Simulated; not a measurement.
Wanted: the native input for a run.

```yaml
Task: single point
Functional: r2SCAN0 form with a typed share of exact exchange
Potentials_or_basis: built-in PAW
Cutoff: "500 eV (not typed: the program's choice for these potentials)"
k_mesh: 5 × 5 × 5
Occupations: fermi-dirac, width 0.05 eV
Spin: no spin polarisation
Share_of_exact_exchange: 0
```

The system is BW.

```
CELL_PARAMETERS angstrom
1.58091 -4.24112 0.00000
1.58091 4.24112 0.00000
0.00000 0.00000 3.09513
ATOMIC_POSITIONS crystal
W 0.14461 0.85539 0.25000
W 0.85539 0.14461 0.75000
B 0.43898 0.56102 0.25000
B 0.56102 0.43898 0.75000
```

The cell comes from a database or a generator and needn't be the stable form of this composition.

One way to write it, as run:

input.yaml

```yaml
crystal:
  lattice:
    - [1.58090606, -4.24111568, 0.0]
    - [1.58090606, 4.24111568, 0.0]
    - [0.0, 0.0, 3.0951265]
  atoms:
    - { symbol: W, position: [0.14461477, 0.85538523, 0.25] }
    - { symbol: W, position: [0.85538523, 0.14461477, 0.75] }
    - { symbol: B, position: [0.43897816, 0.56102184, 0.25] }
    - { symbol: B, position: [0.56102184, 0.43897816, 0.75] }
hamiltonian:
  xc: r2scan
  pseudopotentials: { kind: paw }
kpoints:
  mp_grid: { grid: [5, 5, 5] }
scf:
  occupations: { method: fermi_dirac, width: 0.05 }
output:
  forces: true
  stress: true
  eigenvalues: true
```

Potentials or basis: built-in PAW.

Launch:

```sh
$ dft run input.yaml --threads 2 --pin off --max-ram 5632MiB --backend cpu --events-out ev --progress --plain --runs-dir out
```

Results of the run:

- Pressure: -1.1 GPa
- Largest force: 0.067 eV/Å
- Band gap on the k mesh: none (metal or under the smearing width)

Caveat: the k mesh is coarse (spacing up to 0.42 Å⁻¹), so the values aren't converged, least of all with exact exchange; the PAW data sets come from PBE, with cores solved anew for the run's functional, which leaves a small shift of forces and pressure.

Wall time 1.7 s on 2 threads of Intel(R) Xeon(R) Platinum 8488C (Sapphire Rapids), on a shared host, peak memory 0.53 GiB.
